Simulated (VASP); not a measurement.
# MgTe, equation of state: which settings are enough?

MgTe, P6_3mc (no. 186), 4 atoms in the cell. PBE; PAW potentials Te, Mg_pv (PBE set). VASP 6.6.1.

Wanted: equilibrium volume within 0.125 %; bulk modulus within 1 %.

What the run is for: choice of potentials; Volumes (times the given one): 0.91, 0.94, 0.97, 1, 1.03, 1.06, 1.09.

## Potentials and cutoff

| Potentials and cutoff | Equilibrium volume (Å³/atom) | Bulk modulus (GPa) |
|---|---|---|
| Te_GW Mg_sv_GW, ENCUT 690 | 34.56 | 33.99 |
| Te Mg_sv, ENCUT 760 | 34.61 | 33.8 |
| Te Mg_pv, ENCUT 650 | 34.59 | 33.98 |
| Te Mg, ENCUT 450 | 34.5 | 34.12 |
| Te_GW Mg_GW, ENCUT 450 | 34.48 | 34.12 |

Chosen: Te Mg_pv, ENCUT 650; it ran faster than the first row here, though the host's load varied.

## All choices together

| Input | Equilibrium volume (Å³/atom) | Bulk modulus (GPa) |
|---|---|---|
| chosen settings | 34.59 | 33.98 |
| reference settings throughout | 34.56 | 33.99 |

The tolerance is met.

## The input

INCAR:
```
  GGA = PE
  ISMEAR = 0
  SIGMA = 0.03
  LWAVE = F
  LCHARG = F
  ISIF = 2
  NSW = 0
  ENCUT = 650
  PREC = Accurate
  LASPH = T
  LREAL = F
  ALGO = Normal
  EDIFF = 1E-7
  NELM = 120
  GGA_COMPAT = F
  EFERMI = MIDGAP
```

KPOINTS:
```
k-points
0
Gamma
  6 6 3
```

POSCAR.step1:
```
MgTe
1.0
    4.3801155297      0.0000000000      0.0000000000
   -2.1900577649      3.7932913202      0.0000000000
    0.0000000000      0.0000000000      7.1031519542
Te Mg
2 2
Direct
    0.6666666667      0.3333333333      0.8850000000
    0.3333333333      0.6666666667      0.3850000000
    0.6666666667      0.3333333333      0.5000000000
    0.3333333333      0.6666666667      0.0000000000
```

POSCAR.step2:
```
MgTe
1.0
    4.4277292114      0.0000000000      0.0000000000
   -2.2138646057      3.8345259781      0.0000000000
    0.0000000000      0.0000000000      7.1803661769
Te Mg
2 2
Direct
    0.6666666667      0.3333333333      0.8850000000
    0.3333333333      0.6666666667      0.3850000000
    0.6666666667      0.3333333333      0.5000000000
    0.3333333333      0.6666666667      0.0000000000
```

POSCAR.step3:
```
MgTe
1.0
    4.4743403126      0.0000000000      0.0000000000
   -2.2371701563      3.8748923759      0.0000000000
    0.0000000000      0.0000000000      7.2559545335
Te Mg
2 2
Direct
    0.6666666667      0.3333333333      0.8850000000
    0.3333333333      0.6666666667      0.3850000000
    0.6666666667      0.3333333333      0.5000000000
    0.3333333333      0.6666666667      0.0000000000
```

POSCAR.step4:
```
MgTe
1.0
    4.5200000000      0.0000000000      0.0000000000
   -2.2600000000      3.9144348251      0.0000000000
    0.0000000000      0.0000000000      7.3300000000
Te Mg
2 2
Direct
    0.6666666667      0.3333333333      0.8850000000
    0.3333333333      0.6666666667      0.3850000000
    0.6666666667      0.3333333333      0.5000000000
    0.3333333333      0.6666666667      0.0000000000
```

POSCAR.step5:
```
MgTe
1.0
    4.5647553859      0.0000000000      0.0000000000
   -2.2823776930      3.9531941263      0.0000000000
    0.0000000000      0.0000000000      7.4025789776
Te Mg
2 2
Direct
    0.6666666667      0.3333333333      0.8850000000
    0.3333333333      0.6666666667      0.3850000000
    0.6666666667      0.3333333333      0.5000000000
    0.3333333333      0.6666666667      0.0000000000
```

POSCAR.step6:
```
MgTe
1.0
    4.6086499573      0.0000000000      0.0000000000
   -2.3043249787      3.9912079402      0.0000000000
    0.0000000000      0.0000000000      7.4737619884
Te Mg
2 2
Direct
    0.6666666667      0.3333333333      0.8850000000
    0.3333333333      0.6666666667      0.3850000000
    0.6666666667      0.3333333333      0.5000000000
    0.3333333333      0.6666666667      0.0000000000
```

POSCAR.step7:
```
MgTe
1.0
    4.6517239489      0.0000000000      0.0000000000
   -2.3258619745      4.0285111111      0.0000000000
    0.0000000000      0.0000000000      7.5436142800
Te Mg
2 2
Direct
    0.6666666667      0.3333333333      0.8850000000
    0.3333333333      0.6666666667      0.3850000000
    0.6666666667      0.3333333333      0.5000000000
    0.3333333333      0.6666666667      0.0000000000
```

Commands (each step's output is kept before the next begins):
```
cat potpaw_PBE.64/Te/POTCAR potpaw_PBE.64/Mg_pv/POTCAR > POTCAR
cp POSCAR.step1 POSCAR
mpirun -np 1 vasp_std > vasp.out
cp POSCAR.step2 POSCAR
mpirun -np 1 vasp_std > vasp.out
cp POSCAR.step3 POSCAR
mpirun -np 1 vasp_std > vasp.out
cp POSCAR.step4 POSCAR
mpirun -np 1 vasp_std > vasp.out
cp POSCAR.step5 POSCAR
mpirun -np 1 vasp_std > vasp.out
cp POSCAR.step6 POSCAR
mpirun -np 1 vasp_std > vasp.out
cp POSCAR.step7 POSCAR
mpirun -np 1 vasp_std > vasp.out
```

Limits: Total energies under different potentials can't be compared; the cell and the gap can; every volume keeps the cell's shape and the atoms' fractional positions, so the modulus is that of a clamped cell, stiffer than the relaxed one, above all in layered crystals.

The chosen input took VASP 6.6.1 301 s on 1 core (Intel Xeon Platinum 8175M @ 2.50GHz (Skylake/Cascade Lake)), a shared host.
